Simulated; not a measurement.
Input of a run:

The input input:

```
crystal:
  lattice:
    - [3.4152614328, 1.9718021076, 7.2576780084]
    - [-3.4152614328, 1.9718021076, 7.2576780084]
    - [0.0, -3.9436042152, 7.2576780084]
  atoms:
    - { symbol: Te, position: [0.43974779, 0.07765044, 0.72118351] }
    - { symbol: Te, position: [0.07765044, 0.72118351, 0.43974779] }
    - { symbol: Te, position: [0.72118351, 0.43974779, 0.07765044] }
    - { symbol: Te, position: [0.27881649, 0.56025221, 0.92234956] }
    - { symbol: Te, position: [0.92234956, 0.27881649, 0.56025221] }
    - { symbol: Te, position: [0.56025221, 0.92234956, 0.27881649] }
    - { symbol: Cr, position: [0.6661873, 0.6661873, 0.6661873], spin: 3.0 }
    - { symbol: Cr, position: [0.3338127, 0.3338127, 0.3338127], spin: 3.0 }
    - { symbol: Si, position: [0.05220242, 0.05220242, 0.05220242] }
    - { symbol: Si, position: [0.94779758, 0.94779758, 0.94779758] }
hamiltonian:
  xc: hse06
  pseudopotentials: { kind: paw }
magnetization:
  spin_polarized: true
kpoints:
  mp_grid: { grid: [4, 4, 4] }
scf:
  occupations: { method: fermi_dirac, width: 0.05 }
output:
  forces: true
  stress: true
  eigenvalues: true
```

Task: Predict the largest force.

Result: 0.098 eV/Å.

Task: Predict the absolute moment.

Result: 8.71 μB per cell.

Task: Predict the band gap on the k mesh.

Result: 1.07 eV, indirect (least direct gap 1.29 eV).

Forces on the atoms (eV/Å):
```
Te  -0.045 -0.056 -0.067
Te  -0.026  0.067 -0.067
Te   0.071 -0.011 -0.067
Te  -0.071  0.011  0.067
Te   0.026 -0.067  0.067
Te   0.045  0.056  0.067
Cr   0.000  0.000 -0.002
Cr   0.000  0.000  0.002
Si   0.000  0.000 -0.010
Si   0.000  0.000  0.010
```

Caveat: the magnetic or orbital state may not be the lowest; spin-orbit coupling is left out, which moves the levels of the heavy elements; only a ferromagnetic start was run, and an antiferromagnetic order may lie lower in energy; the PAW data sets come from PBE, with cores solved anew for the run's functional, which leaves a small shift of forces and pressure. A k mesh can miss the band edges.

Cost: the HSE06 single point behind this (10 atoms in its input) took 3.5 min (wall time) on one NVIDIA H100 GPU, with 2 threads of AMD EPYC 7R13 (Zen 3). The host was shared, and the program was a development build.
